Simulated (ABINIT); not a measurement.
**Al2O3 in ABINIT: the effect of functional**

Al2O3:

```
CELL_PARAMETERS angstrom
1.50084 0.86651 5.76671
-1.50084 0.86651 5.76671
0.00000 -1.73302 5.76671
ATOMIC_POSITIONS crystal
Al 0.30674 0.30674 0.30674
Al 0.80706 0.80706 0.80706
O 0.19349 0.19349 0.19349
O 0.41788 0.41788 0.41788
O 0.97183 0.97183 0.97183
```

Measurements of this composition are mostly on another form, of space group No. 167.

Alike in all runs:

| Property | Result |
| --- | --- |
| Program | ABINIT 10.8.3 (patched build) |
| Task | band structure |
| Cutoff | 626 eV |
| k mesh | 10 × 10 × 10 |
| Occupations | fermi-dirac, width 0.05 eV |
| Spin | no spin polarisation |

```csv
functional,potentials or basis,gap on the mesh (eV),pressure (GPa),largest force (eV/Å)
PBE,JTH PAW PBE v2.0,?,?,?
LDA,JTH PAW LDA v2.0,4.20,-4.4,0.02
PBEsol,JTH PAW PBE v2.0,4.16,3.7,0.07
```

Question: What does the run with functional PBE give?

Answer: gap on the mesh 4.29 eV; pressure 7.9 GPa; largest force 0.08 eV/Å.

Caveats: the atomic spheres overlap; the PAW data sets were made with another functional, which shifts forces and pressure a little (some runs).

Wall times with 5 atoms in the input: LDA band structure, 2.9 min; PBEsol band structure, 3.1 min; PBE band structure, 3.2 min. They ran on one thread of AMD EPYC 9R45 (Zen 5). Launch command: `abinit run.abi > log 2>&1`. This isn't a like-for-like benchmark. The hosts were shared with other jobs.
